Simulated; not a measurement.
Formation energy of LiAg

Computed with an electronic-structure code (plane waves, PAW, 420 eV cutoff): PBE, scalar-relativistic, no spin polarisation, 10×10×10 k-mesh, Gaussian smearing of 0.05 eV; PAW files: the program's generated set soft_2.

The chain of runs began from a cell as deposited in COD, expanded in volume.

Symmetry: Pm-3m, No. 221, cubic system. The conventional cell has a = 3.169 Å, b = 3.169 Å, c = 3.169 Å, α = 90.00°, β = 90.00°, γ = 90.00°. Li (site symmetry m-3m) has 8 Ag at 2.74 Å as nearest neighbours. Around Ag (site symmetry m-3m) lie 8 Li at 2.74 Å. (Shells end 15 % past the nearest neighbour.)

The elements were computed in their standard states with the same datasets, cutoff and functional. Total energies depend on the potentials used, so only differences within one code and one set of settings carry meaning.

Energy of the relaxed cell (2 atoms, smearing extrapolated to zero): -7795.697 eV. Elements, in eV/atom: Li -204.686, Ag -7590.556.

Task: What is the formation energy?

Result: [-7795.697 − (1 × -204.686 + 1 × -7590.556)] / 2 = -0.23 eV/atom, or -22 kJ per mole of atoms.

The value is for 0 K, without zero-point energy. A negative value shows stability against the elements alone, not against other compounds or structures.

Time and hardware: the PBE single point behind this (2 atoms in its input) took 7.6 s on 2 threads of Arm Neoverse V1, with a peak memory of 0.31 GiB. The command was `dft run input.yaml --threads 2 --pin off --max-ram 2662MiB --backend cpu --events-out ev --progress --plain --runs-dir out`. The host was shared with other jobs. The program was a development build.
